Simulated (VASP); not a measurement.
## HCl in VASP 6.6.1, single-point calculation

INCAR

```
EDIFF = 1E-7
NBANDS = 11
NSW = 0
ISIF = 2
PREC = Accurate
SIGMA = 0.02
LWAVE = .FALSE.
ISMEAR = -1
NELECT = 14
LASPH = .TRUE.
IBRION = -1
LREAL = .FALSE.
GGA = PE
NELM = 51
LCHARG = .FALSE.
ENCUT = 520
```

KPOINTS

```
KPOINTS created by Atomic Simulation Environment
0
Gamma
10 10 10
0 0 0
```

POSCAR

```
H  Cl
 1.0000000000000000
     0.0000000000000000    3.4081898358000000    3.4083410983000002
     1.4783768089000000    0.0000000000000000    3.4083410983000002
     1.4783768089000000    3.4081898358000000    0.0000000000000000
 H   Cl
   1   1
Cartesian
  0.0000000000000000  0.0000000000000000  0.0000000000000000
  1.4783768089000000  3.4081898358000000  3.4083410983000011
```

The recommended PBE PAW datasets give the neutral cell 8 valence electrons.

Command

```
mpirun -np 1 vasp_std
```

OSZICAR

```
N       E                     dE             d eps       ncg     rms          rms(c)
DAV:   1     0.104241144288E+03    0.10424E+03   -0.64930E+03  3794   0.111E+03
DAV:   2     0.442023736492E+02   -0.60039E+02   -0.56665E+02  4635   0.197E+02
DAV:   3     0.411176203670E+02   -0.30848E+01   -0.30349E+01  4721   0.463E+01
DAV:   4     0.410801747972E+02   -0.37446E-01   -0.37346E-01  4688   0.523E+00
DAV:   5     0.410795890091E+02   -0.58579E-03   -0.58556E-03  4850   0.583E-01    0.620E+01
DAV:   6     0.317006817038E+02   -0.93789E+01   -0.29568E+01  4280   0.315E+01    0.217E+01
DAV:   7     0.319044066406E+02    0.20372E+00   -0.17860E+00  4257   0.915E+00    0.770E+00
DAV:   8     0.319082783195E+02    0.38717E-02   -0.22127E-01  4318   0.317E+00    0.367E+00
DAV:   9     0.319097928586E+02    0.15145E-02   -0.43739E-03  4372   0.579E-01    0.184E+00
DAV:  10     0.319133749487E+02    0.35821E-02   -0.15532E-02  4378   0.870E-01    0.425E-01
DAV:  11     0.319133199470E+02   -0.55002E-04   -0.66930E-04  4650   0.207E-01    0.479E-01
DAV:  12     0.319133718004E+02    0.51853E-04   -0.10903E-04  4259   0.817E-02    0.117E-01
DAV:  13     0.319133771076E+02    0.53072E-05   -0.15034E-05  4492   0.304E-02    0.679E-03
DAV:  14     0.319133776065E+02    0.49893E-06   -0.96780E-07  4600   0.719E-03    0.658E-03
DAV:  15     0.319133778078E+02    0.20128E-06   -0.43879E-07  4341   0.450E-03    0.759E-03
DAV:  16     0.319133778325E+02    0.24655E-07   -0.17359E-08  2325   0.118E-03
   1 F= 0.31913378E+02 E0= 0.31914318E+02  d E =-.188040E-02
```

Standard output (part)

```
POSCAR found type information on POSCAR H Cl
 POSCAR found :  2 types and       2 ions
 LDA part: xc-table for (Slater+PW92), standard interpolation
 POSCAR, INCAR and KPOINTS ok, starting setup
 WAVECAR not read
 entering main loop
 the old and the new charge density differ
    0.620E+01
```

It converged. Results: pressure 256.2 GPa.

Problem. Why shouldn't this run be trusted?

Solution. Wrong number of electrons. On sound settings PBE gives a gap of 3.03 eV on its mesh and a pressure of 5.6 GPa for the intended cell.

Run time: the VASP run behind this (2 atoms in its input) took 73 s (wall time) on one MPI rank of Intel Xeon Platinum 8488C. The host was shared with other jobs.
